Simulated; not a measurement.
TiRh:

```xyz
2
Lattice="3.1152 0.0000 0.0000 0.0000 3.1152 0.0000 0.0000 0.0000 3.1152" Properties=species:S:1:pos:R:3 pbc="T T T"
Rh    0.0000    0.0000    0.0000
Ti    1.5576    1.5576    1.5576
```

The cell comes from a database or a generator and needn't be the stable form of this composition.

- Program: an electronic-structure code
- Task: relaxation of cell and atoms
- Functional: PBEsol
- Potentials or basis: all-electron LAPW, scalar-relativistic
- Basis error allowed: 0.001 eV/atom
- k mesh: 9 × 9 × 9
- Occupations: fermi-dirac, width 0.05 eV
- Spin: no spin polarisation

At the start: volume 15.12 Å³/atom.

Where does the relaxation end?

Over 5 steps the energy falls by 16.2 meV/atom and the volume is 14.49 Å³/atom (-4.1 %); space group Pm-3m (No. 221, to 0.05 Å).

Step by step:
```csv
step,energy change (eV),largest force (eV/Å),volume (Å³)
1,0.0000,0.0000,30.23
2,-0.0024,0.0000,27.86
3,-0.0323,0.0000,29.06
4,-0.0325,0.0000,28.98
5,-0.0325,0.0000,28.98
```

Final structure:
```xyz
2
Lattice="3.0716 0.0000 0.0000 0.0000 3.0716 0.0000 0.0000 0.0000 3.0716" Properties=species:S:1:pos:R:3 pbc="T T T"
Rh    0.0000    0.0000    0.0000
Ti    1.5358    1.5358    1.5358
```

Time and hardware: the PBEsol cell relaxation behind this (2 atoms in its input) took 66 s of wall time on one thread of Intel Xeon at 2.5 GHz (Skylake/Cascade Lake), with a peak memory of 0.35 GiB. Command: `dft run input.yaml --threads 1 --pin off --max-ram 3072MiB --backend cpu --events-out ev --progress --plain --runs-dir out`. The host was shared, and the program was a development build.
